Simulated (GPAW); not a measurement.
Input of a GPAW 26.7.0 run:

Contents of run.py:

```python
from ase.dft.bandgap import bandgap
from ase.io import write
from ase.spacegroup import crystal
from ase.units import GPa
from gpaw import GPAW, PW

# Te 1b
# In 1a
atoms = crystal(['Te', 'In'],
                basis=[[0.5, 0.5, 0.5],
                       [0.0, 0.0, 0.0]],
                spacegroup=221, setting=1,  # Pm-3m
                cellpar=[3.882356, 3.882356, 3.882356, 90.0, 90.0, 90.0],
                primitive_cell=True)

calc = GPAW(mode=PW(450),
            xc='PBE',
            kpts={'size': (6, 6, 6), 'gamma': True},
            occupations={'name': 'fermi-dirac', 'width': 0.05},
            nbands=18,
            maxiter=120,
            txt='gpaw.txt')
atoms.calc = calc
energy = atoms.get_potential_energy()
forces = atoms.get_forces()
stress = atoms.get_stress()
calc.write('gs.gpw')
write('result.traj', atoms)
print(f'Energy: {energy:.6f} eV')
print('Forces (eV/A):')
print(forces.round(4))
print('Stress (GPa):', (stress / GPa).round(3))
print('Fermi level:', round(calc.get_fermi_level(), 4), 'eV')
print(f'Gap: {bandgap(calc)[0]:.4f} eV, direct: {bandgap(calc, direct=True)[0]:.4f} eV')
```

Potentials or basis: GPAW PAW data sets (gpaw-data 1.2.1), pw.

The run is started by

```console
$ OMP_NUM_THREADS=1 python run.py
```

Task: Predict the band gap on the k mesh.

Result: None (metal or under the smearing width).

Task: Predict the pressure.

Result: -1.4 GPa.

Caveat: the cutoff is short for stress and forces, so pressures can be off by a GPa or more. Spin-orbit coupling is left out, which matters for the levels of Te.

The PBE single point behind this (2 atoms in its input) took 5.7 s (wall time) on one thread of Arm Neoverse V2. The host was shared with other jobs, which can slow a run.
